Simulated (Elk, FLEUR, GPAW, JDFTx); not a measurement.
BP: energy against volume and a worked fit

```
P B
1.0
     0.00000    2.26900    2.26900
     2.26900    0.00000    2.26900
     2.26900    2.26900    0.00000
P B
1 1
Direct
  0.75000 0.75000 0.75000
  0.00000 0.00000 0.00000
```

The cell was scaled at fixed shape and fractions and run with GPAW, PAW data sets generated for this functional, cutoff 800 eV; PBEsol, k mesh 10 × 10 × 10 on the cell of 2 atoms, fermi-dirac occupations of 0.05 eV, no spin polarisation, no spin-orbit coupling. Energies are those that the program minimises, any entropy of the smearing included.

```tsv
V (Å³/atom)	energy over the lowest row (meV/atom)
10.9807	16.72
11.2144	5.54
11.4480	?
11.6816	0.00
11.9153	4.64
12.1489	13.61
12.3825	26.52
```

Question: Fit the third-order Birch-Murnaghan form, give V0, B0 and B′, and predict the energy left open.

Answer: With y = (V0/V)^(2/3), E = E0 + (9 V0 B0/16) [(y - 1)³ B′ + (y - 1)² (6 - 4y)]. Least squares through the rows shown give V0 = 11.5704 Å³/atom, E0 = -0.55 meV, B0 = 169.5 GPa (1 eV/Å³ = 160.218 GPa) and B′ = 3.75, with a largest miss of 0.01 meV. At V = 11.4480 the form with these constants gives 0.15 meV; the run gave 0.13 meV an atom. Other set-ups at this level, from all their volumes (Å³/atom, GPa): Elk, all-electron APW+lo, large basis: V0 11.544, B0 169.4; FLEUR, all-electron, FLAPW: V0 11.541, B0 169.4; JDFTx, PseudoDojo-SR-PBEsol-0.4.1-standard: V0 11.549, B0 168.8; JDFTx, PseudoDojo-SR-PBEsol-0.4.1-standard with smoothed tails: V0 11.549, B0 168.8. Measured volume: 11.68 Å³/atom at 297 K (a printed reference work), so the fit lies -0.9 % from it. The runs are for a static lattice.

Wall time of the runs with 2 atoms in the input, where recorded: PBEsol equation of state in GPAW, 1.7 min on one thread. They ran on Arm Neoverse V1. The hosts were shared with other jobs.
